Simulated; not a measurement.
## Notes on MgAl₂C₂

```
CELL_PARAMETERS angstrom
3.40879 0.00000 0.00000
-1.70440 2.95210 0.00000
0.00000 0.00000 5.87176
ATOMIC_POSITIONS crystal
Al 0.33333 0.66667 0.37730
Al 0.66667 0.33333 0.62270
C 0.33333 0.66667 0.73460
C 0.66667 0.33333 0.26540
Mg 0.00000 0.00000 0.00000
```

The numbers come from plane-wave PAW DFT: PBEsol, no spin polarisation, 420 eV, 9×9×5 Γ-centred k points, methfessel-paxton occupations (width 0.0139 eV). Nothing was relaxed.

Question: What does the stress say?

Answer: The pressure is -3.4 GPa (compression positive), so with the atoms held at these fractions the cell would first shrink; the forces are large, so a full relaxation may end otherwise. The principal stresses -5.0, -2.6, -2.6 GPa differ, so its shape would change too.

Question: Which atom feels the largest force, and which way?

Answer: The largest is on Al1 (and as large on other atoms): 2.87 eV/Å, components (0.00, 0.00, -2.87). It makes 72° with the line to a nearest neighbour, C4 at 2.07 Å.

Question: What is the band gap?

Answer: The gap is 1.51 eV, indirect (the least direct gap found is 2.48 eV).

Question: What is the formation energy?

Answer: 0.03 eV an atom against the elements' usual phases (free molecules for gases, crystals otherwise, with no correction for O₂ or N₂), too near zero to call. Relaxing would lower it.

Question: Which orbitals make up the band edges?

Answer: Within 0.7 eV of the edges, the states project mainly on C p (90 %) below the gap and on Al p (43 %), C s (18 %) and C p (13 %) above it.

Origin: a database entry at a rescaled volume. Caveats: forces this large suggest misplaced atoms in the database entry; atoms or cell far from equilibrium.

Timing: the run behind this (5 atoms in its input) took 38 s (wall time) on one thread (processor not recorded). The program was a development build.
